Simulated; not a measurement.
# KV3Se2O12: a single-point run

The task is a single point on KV3Se2O12 that gives the gradients at the nuclei.

Computed with an electronic-structure code (DFT, PBE, plane-wave PAW, default files, scalar-relativistic, unless a step's input says otherwise).

## Step 1: The starting structure

Symmetry: P6_3, No. 173, hexagonal system. Conventional cell: a = 4.985 Å, b = 4.985 Å, c = 7.980 Å, α = 90.00°, β = 90.00°, γ = 120.00°. K (site symmetry 3) is surrounded by 18 O at 2.13 to 2.57 Å. Around V (site symmetry 1) lie 6 O at 1.15 to 1.53 Å. Around Se (site symmetry 3) lie 3 O at 1.19 Å. Se (site symmetry 3) is surrounded by 3 O at 1.20 Å. O (site symmetry 1) has 1 Se at 1.19 Å and 1 V at 1.38 Å as nearest neighbours. Around O (site symmetry 1) lie 1 Se at 1.20 Å and 1 V at 1.34 Å. O (site symmetry 1) is surrounded by 2 V at 1.15 to 1.53 Å. O (site symmetry 1) has 2 V at 1.15 to 1.52 Å as nearest neighbours.

Structure file:

```
K V Se O
1.0
     4.98470    0.00000    0.00000
    -2.49235    4.31688    0.00000
     0.00000    0.00000    7.98000
K V Se O
2 6 4 24
Direct
  0.33333 0.66667 0.96550
  0.66667 0.33333 0.46550
  0.78630 0.12000 0.78346
  0.66630 0.78630 0.28346
  0.88000 0.66630 0.78346
  0.21370 0.88000 0.28346
  0.33370 0.21370 0.78346
  0.12000 0.33370 0.28346
  0.33333 0.66667 0.51033
  0.66667 0.33333 0.01033
  0.00000 0.00000 0.06094
  0.00000 0.00000 0.56094
  0.80100 0.21930 0.94650
  0.58170 0.80100 0.44650
  0.78070 0.58170 0.94650
  0.19900 0.78070 0.44650
  0.41830 0.19900 0.94650
  0.21930 0.41830 0.44650
  0.88350 0.13440 0.62550
  0.74910 0.88350 0.12550
  0.86560 0.74910 0.62550
  0.11650 0.86560 0.12550
  0.25090 0.11650 0.62550
  0.13440 0.25090 0.12550
  0.74410 0.87670 0.81710
  0.86740 0.74410 0.31710
  0.12330 0.86740 0.81710
  0.25590 0.12330 0.31710
  0.13260 0.25590 0.81710
  0.87670 0.13260 0.31710
  0.54010 0.07430 0.75420
  0.46580 0.54010 0.25420
  0.92570 0.46580 0.75420
  0.45990 0.92570 0.25420
  0.53420 0.45990 0.75420
  0.07430 0.53420 0.25420
```

## Step 2: The calculation

input.yaml

```yaml
crystal:
  lattice:
    - [4.9847, 0.0, 0.0]
    - [-2.49235, 4.31687683, 0.0]
    - [0.0, 0.0, 7.98]
  atoms:
    - { symbol: K, position: [0.3333333333, 0.6666666667, 0.9655] }
    - { symbol: K, position: [0.6666666667, 0.3333333333, 0.4655] }
    - { symbol: V, position: [0.7863, 0.12, 0.78346] }
    - { symbol: V, position: [0.6663, 0.7863, 0.28346] }
    - { symbol: V, position: [0.88, 0.6663, 0.78346] }
    - { symbol: V, position: [0.2137, 0.88, 0.28346] }
    - { symbol: V, position: [0.3337, 0.2137, 0.78346] }
    - { symbol: V, position: [0.12, 0.3337, 0.28346] }
    - { symbol: Se, position: [0.3333333333, 0.6666666667, 0.51033] }
    - { symbol: Se, position: [0.6666666667, 0.3333333333, 0.01033] }
    - { symbol: Se, position: [0.0, 0.0, 0.06094] }
    - { symbol: Se, position: [0.0, 0.0, 0.56094] }
    - { symbol: O, position: [0.801, 0.2193, 0.9465] }
    - { symbol: O, position: [0.5817, 0.801, 0.4465] }
    - { symbol: O, position: [0.7807, 0.5817, 0.9465] }
    - { symbol: O, position: [0.199, 0.7807, 0.4465] }
    - { symbol: O, position: [0.4183, 0.199, 0.9465] }
    - { symbol: O, position: [0.2193, 0.4183, 0.4465] }
    - { symbol: O, position: [0.8835, 0.1344, 0.6255] }
    - { symbol: O, position: [0.7491, 0.8835, 0.1255] }
    - { symbol: O, position: [0.8656, 0.7491, 0.6255] }
    - { symbol: O, position: [0.1165, 0.8656, 0.1255] }
    - { symbol: O, position: [0.2509, 0.1165, 0.6255] }
    - { symbol: O, position: [0.1344, 0.2509, 0.1255] }
    - { symbol: O, position: [0.7441, 0.8767, 0.8171] }
    - { symbol: O, position: [0.8674, 0.7441, 0.3171] }
    - { symbol: O, position: [0.1233, 0.8674, 0.8171] }
    - { symbol: O, position: [0.2559, 0.1233, 0.3171] }
    - { symbol: O, position: [0.1326, 0.2559, 0.8171] }
    - { symbol: O, position: [0.8767, 0.1326, 0.3171] }
    - { symbol: O, position: [0.5401, 0.0743, 0.7542] }
    - { symbol: O, position: [0.4658, 0.5401, 0.2542] }
    - { symbol: O, position: [0.9257, 0.4658, 0.7542] }
    - { symbol: O, position: [0.4599, 0.9257, 0.2542] }
    - { symbol: O, position: [0.5342, 0.4599, 0.7542] }
    - { symbol: O, position: [0.0743, 0.5342, 0.2542] }
kpoints:
  mp_grid: { grid: [4, 4, 2] }
scf:
  occupations: { method: fermi_dirac, width: 0.02 }
  max_iter: 50
hamiltonian:
  xc: pbe
  pseudopotentials: { kind: paw }
output:
  forces: true
  stress: true
  populations: true
  efg:
    quadrupole_moments_barn: { K: 0.0603, V: -0.052, O: -0.02558 }
    contact_densities: true
```

Run with:

```
dft run input.yaml --threads 1 --pin off --max-ram 3072MiB --backend cpu --events-out ev --progress --plain --runs-dir out
```

What happens when this is run?

The run converged and reported no error. It gives a pressure of 1365 GPa and a largest force of 115.3 eV/Å, which is large; a structure far from rest gives such values too, whatever the setting.

All distances are much too short, so cores begin to overlap. The shortest distance in the input is 1.15 Å, between atoms 3 (V) and 25 (O).

The cure: restore the intended size.

Of two timed runs behind this (inputs of 36 atoms), the shorter took 69 s of wall time and the longer 2.3 min, on one thread of Arm Neoverse V1. The hosts were shared with other jobs. The program was a development build.
